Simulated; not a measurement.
## CaMg2N2: computed properties

These are results of DFT r2SCAN, scalar-relativistic, plane waves, PAW, not measurements.

Settings: cutoff 500 eV, Γ-centred mesh 9×9×4 on the computed 5-atom cell, Gaussian smearing of 0.02 eV; no spin polarisation.

The structure is relaxed at this level of theory with its symmetry kept. Whether it is the stable form of this composition wasn't checked.

Space group P-3m1 (No. 164). a = 3.530 Å, b = 3.530 Å, c = 6.055 Å, α = 90.00°, β = 90.00°, γ = 120.00°
| atom | site | symmetry | x | y | z |
| --- | --- | --- | --- | --- | --- |
| Ca | 1b | -3m. | 0.0000 | 0.0000 | 0.5000 |
| Mg | 2d | 3m. | 0.3333 | 0.6667 | 0.8598 |
| N | 2d | 3m. | 0.3333 | 0.6667 | 0.2330 |

**Question.** Formation energy from the elements' standard states (uncorrected)?

**Answer.** -0.980 eV/atom.

**Question.** Generalised Kohn–Sham band gap?

**Answer.** 2.77 eV, direct at Γ.

**Question.** Löwdin character of the top 1 eV of the valence band?

**Answer.** N 2p 92 %, unprojected 6 %.

**Question.** Electron masses at the edge by Cartesian direction of the standard setting (m_e; degenerate bands sorted by energy; no spin-orbit coupling)?

**Answer.** x: 0.27; y: 0.27; z: 0.21.

**Question.** Hole masses at the edge by Cartesian direction of the standard setting (m_e; degenerate bands sorted by energy; no spin-orbit coupling)?

**Answer.** x: 1.9; y: 1.9; z: 0.21.

**Question.** Bulk modulus?

**Answer.** 110 GPa.

**Question.** Its pressure derivative?

**Answer.** 4.1.

**Question.** Bader charges (e)?

**Answer.** Ca (1 in the cell) 1.43, Mg (2 in the cell) 1.64, N (2 in the cell) -2.36.

Cost: 8 runs of about 7.9 core-minutes in all, on Arm Neoverse N1 (shared hosts).